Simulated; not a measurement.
**Defects on As sites of GaAs**

Host: GaAs (zinc blende type, F-43m), a cell from the COD. Each run holds one defect in a supercell and relaxes the ions at the host's lattice; DFT with the program (plane waves and PAW, scalar-relativistic, PBE). Charged cells have a uniform background.

(1) Which defects push their neighbours away, and which pull them in?

Answers

(1) 

| defect | cell charge | atoms in the cell | neighbours in the host (Å) | after relaxing (Å) | change (%) | gap on the mesh (eV) |
| --- | --- | --- | --- | --- | --- | --- |
| C for As | -1 | 54 | 4 Ga at 2.45 | 2.06 | -15.9 | 0.3 |
| N for As | 0 | 54 | 4 Ga at 2.45 | 2.09 | -14.8 | none |
| Si for As | -1 | 54 | 4 Ga at 2.45 | 2.36 | -3.6 | 0.5 |
| P for As | 0 | 54 | 4 Ga at 2.45 | 2.38 | -2.6 | 0.5 |
| Sn for As | -1 | 54 | 4 Ga at 2.45 | 2.51 | +2.4 | 0.2 |
| Sb for As | 0 | 54 | 4 Ga at 2.45 | 2.57 | +4.9 | 0.5 |

The neighbours move outwards for Sn for As (-1) and Sb for As. They move inwards for C for As (-1), N for As, Si for As (-1) and P for As. The widest shell is that of Sb for As (+4.9 %), the tightest that of C for As (-1) (-15.9 %). Over the substituted atoms the rank correlation of the mean distance with the covalent radius of the new atom is 0.87; the charge of the cells differs too.

The perfect cells hold 54 atoms, so the defects feel their images. No gap above 0.1 eV remains in the cell of N for As, so the state there may be spread over the cell or only partly filled; the count of electrons, a small gap of the host in PBE or the small cell can cause that. The atoms started on their sites, so minima off the site may be missed. Runs in which the defect rebuilt its surroundings (a neighbour moved by more than 0.75 Å, or the shell split) are left out, so the table shows the tamer cases.

Timing: 6 timed runs behind this (inputs of 54 atoms) needed 78 s to 5.4 min of wall time each (median 1.9 min), on 4 threads of various AMD EPYC, Arm Neoverse and Intel Xeon processors. Launch command: `dft run input.yaml --threads 4 --pin off --max-ram 8192MiB --backend cpu --events-out ev --progress --plain --runs-dir out`. The machines were shared, so the times are rough. The program was a development build.
